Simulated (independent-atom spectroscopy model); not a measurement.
# CoO₂: neutron scattering length density

Material: CoO₂, density 5.168 g/cm³ (from a cell in the Crystallography Open Database). Calculated from tabulated bound coherent scattering lengths (real part) and cross sections, with absorption scaled as 1/v; nuclear scattering only.

Input settings:

```yaml
task: "neutron"
elements: ["Co", "O"]
counts: [1, 2]
density: 5.168   # g/cm^3
wavelength: 1.798   # A
hydrogen: "none present"
```

Wavelength 1.798 Å.

* Scattering length density: 4.83 × 10⁻⁶ Å⁻²
* Critical q: 0.0156 Å⁻¹
* Absorption coefficient: 1.27 cm⁻¹
* Incoherent coefficient: 0.164 cm⁻¹
* N × coherent cross section (no crystal structure): 0.316 cm⁻¹
* 1/e length, absorption and incoherent: 6.96 mm
* X-ray scattering length density at Cu Kα (rₑNΣf₁, Henke): 39.3 × 10⁻⁶ Å⁻²
